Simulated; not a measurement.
## TaCo3: pressure against volume

TaCo3, Pm-3m, a = 3.619 Å. The structure is a COD entry; whether it is the stable form wasn't checked. The program: r2SCAN, PAW, 500 eV, Γ-centred 12×12×12 mesh on 4 atoms, Gaussian smearing 0.10 eV; collinear spin, largest moment 0.8 μB. Symmetry fixes shape and atoms, so the cell is only scaled; pressure is positive in compression.

| V (Å³/atom) | P (GPa) |
| --- | --- |
| 11.137 | 17.83 |
| 11.492 | 8.20 |
| 11.848 | 0.01 |
| 12.203 | -6.95 |
| 12.559 | ? |

Q: Take V0 = 11.848 Å³/atom, count pressures from its P0 = 0.01 GPa, fit the third-order Birch–Murnaghan form to the other rows, and predict the missing pressure.

A: With the Eulerian strain f = ½[(V0/V)^(2/3) − 1] and y = (P − P0)/[3f(1 + 2f)^(5/2)], the form is the line y = B0 + 1.5 B0 (B0′ − 4) f. Rows (f, y): 0.02106, 254.4; 0.01027, 252.6; -0.00974, 250.2. Means f = 0.007197, y = 252.40; Σ(Δf)² = 0.0004885, ΣΔfΔy = 0.06560; the slope is their ratio. y = 251.4 + 134.3 f GPa, so B0 = 251.4 GPa and B0′ = 4 + 2 × (134.3)/(3 × 251.4) = 4.36. At V = 12.559, f = -0.01905, y = 248.84 and P = -12.90 GPa. The run gave -12.83 GPa, so the fit is 0.07 GPa too low, a small miss on the scale of the series. The form still works here, 33 % of the fitted range beyond its end.

The state reached may not be the lowest one. Spin–orbit coupling is left out, which can shift energies with elements as heavy as these.

Cost: 5 runs of about 9.7 core-minutes in all, on Arm Neoverse V1 (shared hosts).